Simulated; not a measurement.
Below is a relaxed structure of AlPt3. It was relaxed at this level from a Materials Project cell.

Level of theory: DFT PBE, scalar-relativistic, plane waves, PAW. Cutoff 420 eV, Γ-centred mesh, Gaussian smearing, no spin polarisation.

```
Al Pt
1.0
     3.91932    0.00000    0.00000
     0.00000    3.91932    0.00000
     0.00000    0.00000    3.91932
Al Pt
1 3
Cartesian
  0.0000 0.0000 0.0000
  0.0000 1.9597 1.9597
  1.9597 1.9597 0.0000
  1.9597 0.0000 1.9597
```

The zero of energy is the elements' standard structures at the same level; no fitted shifts are applied.

Question: What space group does it have?

Answer: Pm-3m (No. 221), the Cu3Au (L1_2) type. Conventional cell: a = 3.919 Å. Al has 12 Pt at 2.77 Å; Pt has 4 Al at 2.77 Å and 8 Pt at 2.77 Å.

Question: How far does it lie from the elements in energy?

Answer: −0.68 eV/atom. Whether it is stable depends on the other phases of the system, which aren't compared here.

Question: Is it a metal?

Answer: Yes, bands cross the Fermi level on the 12×12×12 mesh.

The last run used a 12×12×12 mesh for its 4-atom cell and Gaussian smearing of 0.10 eV. Spin–orbit coupling, which can matter for Pt, is left out. A structure relaxed within its symmetry needn't be a true minimum.

Wall-clock times with 4 atoms in the input, where recorded: PBE single point, 1.6 s; PBE cell relaxation (2 runs), 5.6 to 41 s each. They ran on one thread of Arm Neoverse V2. This isn't a like-for-like benchmark. The hosts were shared with other jobs. The program was a development build.
